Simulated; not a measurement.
The following input was run with an electronic-structure code.

```yaml
crystal:
  lattice:
    - [5.1784842734, 0.0, 0.0]
    - [0.0, 3.65162466, 0.0]
    - [-1.1882176588, 0.0, 9.120816197]
  atoms:
    - { symbol: Zr, position: [0.28475845, 0.75, 0.65178673] }
    - { symbol: Zr, position: [0.71524155, 0.25, 0.34821327] }
    - { symbol: S, position: [0.87426438, 0.75, 0.17590559] }
    - { symbol: S, position: [0.12573562, 0.25, 0.82409441] }
    - { symbol: S, position: [0.23786358, 0.25, 0.44720625] }
    - { symbol: S, position: [0.76213642, 0.75, 0.55279375] }
    - { symbol: S, position: [0.52338434, 0.25, 0.82381262] }
    - { symbol: S, position: [0.47661566, 0.75, 0.17618738] }
basis:
  ecutwfc: 420
kpoints:
  mp_grid: { grid: [4, 6, 2] }
hamiltonian:
  xc: pbe
  dispersion: d3bj
scf:
  occupations: { method: gaussian, width: 0.1 }
output:
  forces: true
  stress: true
  eigenvalues: true
```

Launched with
```bash
dft run input.yaml --threads 2 --pin off --max-ram 5120MiB --backend cpu --events-out ev --progress --plain --runs-dir out
```

These are results of DFT PBE+D3(BJ), scalar-relativistic, plane waves, PAW, not measurements.

Part of what the program printed, abridged (final results; tables in files aren't shown):

```
SCF 1 converged in 7 iterations: F = -13792.630444 eV  dr2 = 6.26e-8
SCF converged after 7 iterations
Free energy (F): -13792.630444 eV
Harris-Foulkes:  -13792.630444 eV  (|F-HF|=7.47e-8)
Internal energy: -13792.630444 eV  (E = F + TS)
E sigma→0 (E₀):  -13792.630444 eV
Fermi energy:    7.543584 eV
--- Per-component energies (eV) ---
  E_band       = -324.427433
  E_kinetic    = 1308.674887
  E_local      = -3161.174089  (includes V_loc(G=0)·N_el)
  E_nonlocal   = 327.796185
  E_hartree    = 1149.291051
  E_xc         = -908.480346
  E_vxc        = -909.673309  (∫ρ·V_xc dr)
  E_paw        = -9508.450257  (= ΣΔE_a)
  E_vpaw       = -188.628389  (= ΣTr[D̂ρ^β])
  E_aug_tail   = 0.000058  (compensation charges beyond the density's cutoff)
  E_ewald      = -2997.521021
  E_disp       = -2.766913  (pairwise vdW)
  E_smearing   =  0.000000  (= −TS)
--- Forces (eV/Å), atoms counted from 1 ---
  atom   1  Zr    -0.00145264     0.00000000    -0.07270604
  atom   2  Zr     0.00145264     0.00000000     0.07270604
  atom   3  S      0.37483804     0.00000000     0.03177401
  atom   4  S     -0.37483804     0.00000000    -0.03177401
  atom   5  S      0.00009913     0.00000000    -0.06411209
  atom   6  S     -0.00009913     0.00000000     0.06411209
  atom   7  S      0.37544434     0.00000000    -0.04387134
  atom   8  S     -0.37544434     0.00000000     0.04387134
--- Stress (GPa, compression-positive) ---
       -0.991550       0.000000       0.019862
        0.000000      -2.317667       0.000000
        0.019863       0.000000      -1.863131
  P = ⅓ Tr σ = -1.7241 GPa (-17.241 kbar)
--- Band table (eV; the first three rows and the last of 24) ---
  k-point 0: bands = ["-41.6480", "-41.6450", "-19.8133", "-19.7726", "-19.6609", "-19.6505", "-19.5890", "-19.5615", "-7.9713", "-7.7445", "-5.3218", "-4.2274", "-2.9931", "-2.9696", "1.4089", "1.6874", "2.5059", "2.7443", "2.8123", "3.4793", "3.6239", "4.7135", "5.0836", "6.0009", "6.5247", "6.5315", "6.5810", "6.6518", "6.8504", "6.9541", "8.1945", "8.5782", "10.3421", "10.4274", "10.7302", "10.9880", "11.1034"]
  k-point 1: bands = ["-41.6480", "-41.6450", "-19.8132", "-19.7727", "-19.6609", "-19.6505", "-19.5890", "-19.5615", "-7.8964", "-7.8289", "-5.3059", "-4.2275", "-2.9963", "-2.9664", "1.5674", "1.6956", "1.8266", "2.8089", "3.4009", "3.5075", "3.5834", "4.9013", "5.1254", "5.6053", "6.4282", "6.5362", "6.6379", "6.6953", "6.8024", "6.9290", "8.1129", "8.6809", "10.3225", "10.4469", "10.6487", "10.9854", "11.0671"]
  k-point 2: bands = ["-41.6451", "-41.6425", "-19.7985", "-19.7685", "-19.7098", "-19.7067", "-19.5817", "-19.5578", "-7.8689", "-7.6886", "-5.2425", "-4.2273", "-2.9447", "-2.9249", "1.5567", "1.6477", "2.6959", "2.7165", "2.9675", "3.2919", "3.6010", "4.4928", "4.6160", "5.8872", "5.9853", "6.0193", "6.2133", "6.5105", "6.5566", "6.5599", "8.8593", "9.1793", "10.4399", "10.6051", "10.7006", "10.7550", "10.8962"]
  k-point 23: bands = ["-41.6356", "-41.6356", "-19.8730", "-19.8730", "-19.7433", "-19.7433", "-19.5596", "-19.5596", "-7.4331", "-7.4331", "-4.4180", "-4.4180", "-3.5051", "-3.5051", "2.0551", "2.0551", "3.3102", "3.3102", "3.7514", "3.7514", "3.9129", "3.9129", "4.1247", "4.1247", "5.1707", "5.1707", "5.5295", "5.5295", "6.0317", "6.0317", "8.9719", "8.9719", "10.2674", "10.2674", "10.4477", "10.4477", "11.1350"]
```

The calculation finished and met its thresholds.

Time: 3.8 s on 2 threads of Arm Neoverse V2, on a shared host, peak memory 0.47 GiB.

The k mesh is coarse.